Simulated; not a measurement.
A sound run on MnSb (P63/mmc), start Mn1↑ Mn2↓ (DFT, PBEsol, PAW with the program's default frozen-core files, scalar-relativistic):

```yaml
crystal:
  lattice:
    - [4.15, 0.0, 0.0]
    - [-2.075, 3.5940054257, 0.0]
    - [0.0, 0.0, 5.78]
  atoms:
    - { symbol: Mn, position: [0.0, 0.0, 0.0], spin: 4.0 }
    - { symbol: Mn, position: [0.0, 0.0, 0.5], spin: -4.0 }
    - { symbol: Sb, position: [0.3333333333, 0.6666666667, 0.25] }
    - { symbol: Sb, position: [0.6666666667, 0.3333333333, 0.75] }
magnetization:
  spin_polarized: true
kpoints:
  mp_grid: { grid: [9, 9, 6] }
scf:
  occupations: { method: fermi_dirac, width: 0.1 }
  lower_state_search: "off"
hamiltonian:
  xc: pbesol
  pseudopotentials: { kind: paw }
output:
  forces: true
  stress: true
  eigenvalues: true
  populations: true
  write_density: true
  write_potential: true
  elf: true
  volumetric_format: npy
```

It converged in 12 iterations. Site moments (μB): Mn1 3.35, Mn2 -3.35, Sb3 0.00, Sb4 0.00. Cell moment 0.00 μB. Pressure -7.55 GPa.

The input is then changed, output keys apart:

```diff
-  mp_grid: { grid: [9, 9, 6] }
+  mp_grid: { grid: [9, 9, 6], shift: [0.5, 0.5, 0.5] }
+  algorithm: direct_min
```

Problem. What happens?

Solution. The run converged. Free energy -20553.1698 eV against -20553.1703 eV, cell moment 0.00 μB, pressure -7.53 GPa. The change did no harm here: the energy is that of the sound run to 1 meV per atom.
```
Warning: crystal.symmetry: narrowed to the stabiliser of the k-point mesh — unitary ops 12 → 4; excluded 8 operations that carry a point of the 9×9×6 mesh (shift [0.5, 0.5, 0.5]) off the mesh (the run samples exactly the mesh kpoints.mp_grid names, as under crystal.symmetry.detect: false, and its converged state has the mesh's symmetry, not the crystal's; ε∞, the Born charges and the force constan …
Engine: dft
Pseudopotentials: kind: paw
Pseudopotential: Mn, paw, valence charge 15, recommended cutoff 420 eV (normal), Mn.paw
Pseudopotential: Sb, paw, valence charge 15, recommended cutoff 420 eV (normal), Sb.paw
Functional definition: PBEsol
  exchange = pbesol_x
  correlation = pbesol_c
Crystal: 4 atoms, lattice volume = 86.209 Å³
Basis set: ecut = 420 eV, 1657 PW (Γ), exchange–correlation on 60×60×80 points (8 copies of the dense FFT grid, shifted against one another)
Bands: 41, of which v1, the nominal top of the filled ones, is band 30 counted from 1 (29 counted from 0)
Symmetry: 4 space group operations
k-points: 135 of 486
Non-local potential: Mn, projectors of the file, l = 0: 3, l = 1: 2, l = 2: 3, l = 3: 1
Non-local potential: Sb, projectors of the file, l = 0: 2, l = 1: 2, l = 2: 2, l = 3: 2
[...]
       -0.000000       0.000000      -7.618340
  P = ⅓ Tr σ = -7.5305 GPa (-75.305 kbar)
--- Band table (eV; the first three rows and the last of 270) ---
  k-point 0 ↑: bands = ["-68.8417", "-65.3337", "-37.7327", "-37.7323", "-37.7019", "-34.2824", "-34.2715", "-34.2711", "-16.8845", "-16.8837", "-16.8727", "-16.8709", "-16.8630", "-16.8623", "-16.8356", "-16.8354", "-16.8346", "-16.8339", "0.4793", "3.1516", "6.7429", "8.4593", "8.5069", "9.2352", "9.3160", "9.3349", "10.7038", "11.0382", "11.6861", "12.2691", "12.6363", "12.8327", "13.2950", "14 …
  k-point 1 ↑: bands = ["-68.8417", "-65.3337", "-37.7327", "-37.7323", "-37.7017", "-34.2828", "-34.2715", "-34.2711", "-16.8819", "-16.8816", "-16.8729", "-16.8708", "-16.8658", "-16.8657", "-16.8351", "-16.8347", "-16.8343", "-16.8337", "0.7064", "2.5273", "7.5437", "8.5741", "8.6036", "9.3098", "9.3343", "9.4253", "10.3158", "10.7194", "11.7773", "12.4266", "12.6385", "12.9064", "13.1720", "13 …
  k-point 2 ↑: bands = ["-68.8417", "-65.3337", "-37.7327", "-37.7323", "-37.7015", "-34.2831", "-34.2715", "-34.2711", "-16.8778", "-16.8772", "-16.8741", "-16.8713", "-16.8706", "-16.8692", "-16.8347", "-16.8342", "-16.8340", "-16.8335", "1.1485", "1.7858", "8.3434", "8.7008", "8.7103", "9.3154", "9.3371", "9.7482", "10.0913", "10.3725", "11.8224", "12.0424", "12.2480", "12.6039", "13.5559", "13 …
  k-point 134 ↓: bands = ["-68.8417", "-65.3337", "-37.7338", "-37.7325", "-37.7014", "-34.2829", "-34.2731", "-34.2714", "-16.8826", "-16.8798", "-16.8770", "-16.8706", "-16.8634", "-16.8629", "-16.8351", "-16.8342", "-16.8277", "-16.8271", "2.5137", "2.6540", "6.4372", "6.8859", "8.6702", "8.8787", "9.5776", "9.6030", "9.7149", "9.8091", "10.2554", "12.0924", "12.1141", "12.7217", "12.7520", "13 …
--- Löwdin populations: 4 sites ---
  site symbol       q [e]    m [muB]
     0     Mn     14.3890     3.5154
     1     Mn     14.3891    -3.5154
     2     Sb     15.4334     0.0000
     3     Sb     15.4334     0.0000
  spilling = 0.005917 (of n_electrons = 60.000000)
```

Cost: of two timed runs behind this (inputs of 4 atoms), the shorter needed 12 s of wall time and the longer 63 s, on 2 threads of AMD EPYC 7R13 (Zen 3). Launch command: `dft run input.yaml --threads 2 --pin off --max-ram 6144MiB --backend cpu --events-out ev --progress --plain --runs-dir out`. The hosts were shared, so the times are rough. The program was a development build.
